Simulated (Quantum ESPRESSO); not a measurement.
Runs of Quantum ESPRESSO 7.5 on LaN. Symmetry: P4/nmm, No. 129, tetragonal system. Conventional cell: a = 4.458 Å, b = 4.458 Å, c = 3.756 Å, α = 90.00°, β = 90.00°, γ = 90.00°. La (site symmetry 4mm) is surrounded by 4 N at 2.44 Å. Around N (site symmetry -4m2) lie 4 La at 2.44 Å. The cell comes from a database or a generator and needn't be the stable form of this composition.

| task | level | potentials or basis | k mesh | cutoff (eV) | SCF threshold | form of the LDA correlation | symmetry | mesh quality | V0 of scaled cells (Å³/atom) | B0 (GPa) |
| --- | --- | --- | --- | --- | --- | --- | --- | --- | --- | --- |
| equation of state | PBE | SSSP 1.3 efficiency PBE | 6 × 6 × 7 | 816 | 8e-10 Ry | - | - | not flagged | 18.74 | (a) |
| equation of state | LDA | GBRV 1.5 LDA | 6 × 6 × 7 | 612 | 8e-10 Ry | PZ81 | - | not flagged | 17.66 | 125 |
| equation of state | PBEsol | GBRV 1.5 PBEsol | 6 × 6 × 7 | 612 | 8e-10 Ry | - | - | not flagged | 18.03 | (c) |
| equation of state | r2SCAN | SG15 PBE 1.2 | 3 × 3 × 4 | 1197 | 1e-08 Ry | - | off | coarse | 18.69 | (b) |

Alike in all rows: no spin polarisation; cell as given; smearing fermi-dirac 0.05 eV.

Question: Estimate the missing entries.

Answer: (a) 109; (b) 114; (c) 118.

Caveats: some runs use coarse meshes; the cell was scaled at fixed shape and fractional positions, which overstates the stiffness of a crystal with free parameters, most of all of layers and chains; the potentials were made for another functional, which shifts forces and pressure (some runs).

Wall time of the runs with 4 atoms in the input: PBEsol equation of state, 8.5 min; LDA equation of state, 8.7 min; PBE equation of state, 15 min; r2SCAN equation of state, 23 min. They ran on 2 MPI ranks of AMD EPYC 7R43 (Zen 3). Launch command: `OMP_NUM_THREADS=1 mpirun -n 2 pw.x -nk 2 -in pw.in > pw.out`. The times give a sense of scale, and aren't a controlled comparison. The hosts were shared with other jobs, which can slow a run.
